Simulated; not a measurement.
# InAs under changes of volume

One of the cells (28.529 Å³/atom); the others are scaled copies at fixed shape and fractional positions:

```
CELL_PARAMETERS angstrom
4.31140 0.00000 0.00000
-2.15570 3.73378 0.00000
0.00000 0.00000 7.08879
ATOMIC_POSITIONS crystal
In 0.33333 0.66667 0.00059
In 0.66667 0.33333 0.50059
As 0.33333 0.66667 0.37491
As 0.66667 0.33333 0.87491
```

Measurements of this composition are mostly on another form, of space group No. 216.

```yaml
Program: an electronic-structure code
Functional: PBE
Potentials_or_basis: built-in PAW
Cutoff: "420 eV (not typed: the program's choice for these potentials)"
k_mesh: 7 × 7 × 4
Occupations: fermi-dirac, width 0.05 eV
Spin: no spin polarisation
```

```tsv
volume (Å³/atom)	energy over the lowest point (meV/atom)	pressure (GPa)	largest force (eV/Å)
26.817	47.88	6.0	0.023
27.387	29.12	4.5	0.019
27.958	15.44	3.2	0.014
28.529	6.33	2.0	0.009
29.099	1.33	0.9	0.004
29.670	0.00	-0.1	0.000
30.240	?	?	?
```

What does the run at 30.240 Å³/atom give?

Energy over the lowest point 1.94 meV/atom; pressure -1.0 GPa; largest force 0.004 eV/Å.

Worked out: A Birch-Murnaghan fit of order 3 (a polynomial in V^(-2/3)) to the other rows has its minimum at 29.61 Å³/atom with B0 = V·E''(V) = 49 GPa and B' = 4.6 at fixed shape and positions, which overstates the stiffness. It gives 1.96 meV/atom at 30.240 Å³/atom, against the run's 1.94, and -dE/dV = -1.0 GPa, against -1.0.

Energies are extrapolated to zero smearing.

Timing: 7 timed runs behind this (PBE single point; inputs of 4 atoms) needed 5.6 to 11 s of wall time each (median 7.4 s), on one thread of Intel Xeon at 2.3 GHz. Launch command: `dft run input.yaml --threads 1 --pin off --max-ram 3584MiB --backend cpu --events-out ev --progress --plain --runs-dir out`. The hosts were shared, so the times are rough. The program was a development build.
